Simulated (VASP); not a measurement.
InGaN2: single point with PBE

The system is InGaN2.

```
CELL_PARAMETERS angstrom
3.39929 0.00000 0.00000
-1.69964 2.94387 0.00000
0.00000 0.00000 5.55161
ATOMIC_POSITIONS crystal
In 0.00000 0.00000 0.99840
Ga 0.66667 0.33333 0.49536
N 0.66667 0.33333 0.14562
N 0.00000 0.00000 0.60222
```

The cell comes from a database or a generator and needn't be the stable form of this composition.

| Item | Value |
| --- | --- |
| Program | VASP 6.6.1 |
| Task | single point |
| Functional | PBE |
| Potentials or basis | VASP PAW PBE potentials, release 64 (In_d, Ga_d, N) |
| Cutoff | 520 eV |
| k mesh | 6 × 6 × 4 |
| Occupations | fermi-dirac, width 0.02 eV |
| Spin | no spin polarisation |

```yaml
Pressure: 0.1 GPa
Largest_force: 0.042 eV/Å
Band_gap_on_the_k_mesh: 0.22 eV, direct
```

Forces in eV/Å, atoms in the order of the input:
```
In   0.000  0.000 -0.033
Ga   0.000  0.000  0.036
N    0.000  0.000 -0.042
N    0.000  0.000  0.040
```

Stress tensor (GPa, compression positive):
```
0.01 0.00 0.00
0.00 0.01 0.00
0.00 0.00 0.36
```

Levels at points of the mesh, in eV from the valence-band top:
| k point | band 15 | band 16 | band 17 | band 18 | band 19 | band 20 | band 21 | band 22 |
| --- | --- | --- | --- | --- | --- | --- | --- | --- |
| (0.00, 0.00, 0.00) | -1.15 | -0.30 | 0.00 | 0.00 | 0.22 | 3.15 | 7.39 | 8.91 |
| (0.50, 0.00, 0.00) | -3.75 | -2.56 | -2.03 | -0.86 | 3.91 | 4.81 | 5.07 | 7.32 |
| (0.00, 0.00, 0.50) | -0.92 | -0.92 | -0.25 | -0.25 | 2.46 | 3.09 | 6.46 | 8.47 |
| (0.50, 0.00, 0.50) | -2.09 | -2.08 | -1.53 | -1.44 | 3.26 | 3.76 | 6.11 | 7.73 |

Wall time 33 s on 1 thread of Intel(R) Xeon(R) Platinum 8488C (Sapphire Rapids) (shared host), peak memory 0.19 GiB.

Caveat: spin-orbit coupling is left out, which moves the levels of the heavy elements.
